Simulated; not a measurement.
**How far is PAW off for GaP?**

```
CELL_PARAMETERS angstrom
-0.02725 2.71162 2.71162
2.71162 -0.02725 2.71162
2.71162 2.71162 -0.02725
ATOMIC_POSITIONS crystal
Ga 0.00000 0.00000 0.00000
P 0.75000 0.75000 0.75000
```

Atoms are numbered in the order listed.

The conventional cell has a = 3.873 Å, b = 3.873 Å, c = 9.346 Å, α = 90.00°, β = 90.00°, γ = 120.00°. Ga (atom 1) has 4 P at 2.34 to 2.37 Å as nearest neighbours. Around P (atom 2) lie 4 Ga at 2.34 to 2.37 Å.

The geometry is COD entry 9008846, unchecked; take it as a test cell. The listed cell was then made from it by scaling, straining or moving an atom.

Levels of theory: DFT, LDA, PAW with the program's default frozen-core files, scalar-relativistic; DFT, LDA, all-electron LAPW, scalar-relativistic.

For PAW: a Γ-centred 10×10×10 k mesh, Fermi–Dirac smearing of 0.05 eV, cutoff 420 eV, no spin polarisation; the PAW files were made with PBE, and the program remakes their frozen cores for this functional. LAPW targets a basis error of 0.5 meV/atom. The runs share mesh, smearing and spin set-up. Plane-wave (PAW) pressures include the program's estimate of the Pulay term.

Stress and pressure are positive in compression.

The change that made this cell: equal xy, yz and zx engineering shear strains of -1 %.

PAW results:

```json
{"quantity": "pressure (GPa)", "PAW": "-2.71"}
{"quantity": "stress yz (GPa)", "PAW": "0.89"}
{"quantity": "stress xz (GPa)", "PAW": "0.89"}
{"quantity": "stress xy (GPa)", "PAW": "0.89"}
{"quantity": "force on Ga1, y (eV/Å)", "PAW": "0.072"}
{"quantity": "force on P2, y (eV/Å)", "PAW": "-0.072"}
{"quantity": "band gap (eV)", "PAW": "1.351"}
```

Question: What does all-electron LAPW give for the same quantities?

Answer: 
```tsv
quantity	LAPW
pressure (GPa)	-2.69
stress yz (GPa)	0.89
stress xz (GPa)	0.89
stress xy (GPa)	0.89
force on Ga1, y (eV/Å)	0.072
force on P2, y (eV/Å)	-0.072
band gap (eV)	1.349
```

Time and hardware: of two timed runs behind this (inputs of 2 atoms), the shorter took 5.5 s of wall time and the longer 33 s, on one thread of Intel Xeon Platinum 8375C (Ice Lake). Launch command: `dft run input.yaml --threads 1 --pin off --max-ram 3072MiB --backend cpu --events-out ev --progress --plain --runs-dir out`. The hosts were shared with other jobs. The program was a development build.
